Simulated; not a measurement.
## BaSn$_{2}$: frozen-core PAW against all-electron methods

```
Ba Sn
1.0
     4.65200    0.00000    0.00000
    -2.32600    4.02875    0.00000
     0.00000    0.00000    5.43508
Ba Sn
1 2
Direct
  0.00000 0.00000 0.50000
  0.66667 0.33333 0.89694
  0.33333 0.66667 0.10306
```

Atoms are numbered in the order listed.

The cell comes from COD entry 8102994, which wasn't checked; take it as a given geometry. The listed cell was then made from it by scaling, straining or moving an atom.

No spin–orbit coupling, which matters for the heavy atoms here.

Methods: DFT, LDA, PAW with the program's default frozen-core files, scalar-relativistic; DFT, LDA, all-electron LAPW, scalar-relativistic.

For PAW: a Γ-centred 8×8×6 k mesh, Fermi–Dirac smearing of 0.08 eV, cutoff 420 eV, no spin polarisation; the PAW files were made with PBE, and the program remakes their frozen cores for this functional. LAPW targets a basis error of 0.5 meV/atom. The runs share mesh, smearing and spin set-up. Plane-wave (PAW) pressures include the program's estimate of the Pulay term.

Stress and pressure are positive in compression.

PAW results:

```
              quantity     PAW
        pressure (GPa)   -0.83
       stress xx (GPa)   -0.77
       stress zz (GPa)   -0.94
force on Sn2, z (eV/Å)  -0.050
```

(1) What does full-potential LAPW give for the same quantities?

## Answers

(1) 
```csv
quantity,LAPW
pressure (GPa),-0.83
stress xx (GPa),-0.77
stress zz (GPa),-0.94
"force on Sn2, z (eV/Å)",-0.050
```

Of two timed runs behind this (inputs of 3 atoms), the shorter took 10 s of wall time and the longer 68 s, on one thread of Arm Neoverse V2. Launch command: `dft run input.yaml --threads 1 --pin off --max-ram 4096MiB --backend cpu --events-out ev --progress --plain --runs-dir out`. The hosts were shared, so the times are rough. The program was a development build.
